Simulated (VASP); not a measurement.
Wanted: the native input for a VASP 6.6.1 run.

```
Task                   : single point
Functional             : PBEsol
Potentials or basis    : VASP PAW PBE potentials, release 64 (In_d, Te)
Cutoff                 : 520 eV
k mesh                 : 6 × 6 × 6
Occupations            : gaussian, width 0.1 eV
Spin                   : no spin polarisation
Dipole correction      : no
Further INCAR settings : ALGO = Normal; EDIFF = 1e-06; NBANDS = 16
```

The structure of InTe lies in POSCAR:

```
InTe
1.0
    3.6100000000      0.0000000000      0.0000000000
    0.0000000000      3.6100000000      0.0000000000
    0.0000000000      0.0000000000      3.6100000000
In Te
1 1
Direct
    0.0000000000      0.0000000000      0.0000000000
    0.5000000000      0.5000000000      0.5000000000
```

These files were run (other wordings do the same):

INCAR

```
PREC = Accurate
ENCUT = 520
EDIFF = 1E-6
ISMEAR = 0
SIGMA = 0.1
LREAL = False
LASPH = True
NELM = 100
ALGO = Normal
ISIF = 2
LWAVE = False
LCHARG = True
GGA = PS
LELF = True
LVHAR = True
NBANDS = 16
```

KPOINTS

```
regular mesh
0
Gamma
  6 6 6
```

Potentials or basis: VASP PAW PBE potentials, release 64 (In_d, Te).

Run with:

```bash
$ cat potpaw_PBE.64/In_d/POTCAR potpaw_PBE.64/Te/POTCAR > POTCAR
$ mpirun -np 1 vasp_std > vasp.out
```

Results of the run:

| Quantity | Value |
| --- | --- |
| Pressure | 9.2 GPa |
| Band gap on the k mesh | none (metal or under the smearing width) |

Caveat: the PAW data sets were made with another functional, which shifts forces and pressure a little.

It took 9.2 s on 1 thread of Intel(R) Xeon(R) Platinum 8488C (Sapphire Rapids), with other jobs on the host, peak memory 0.16 GiB.
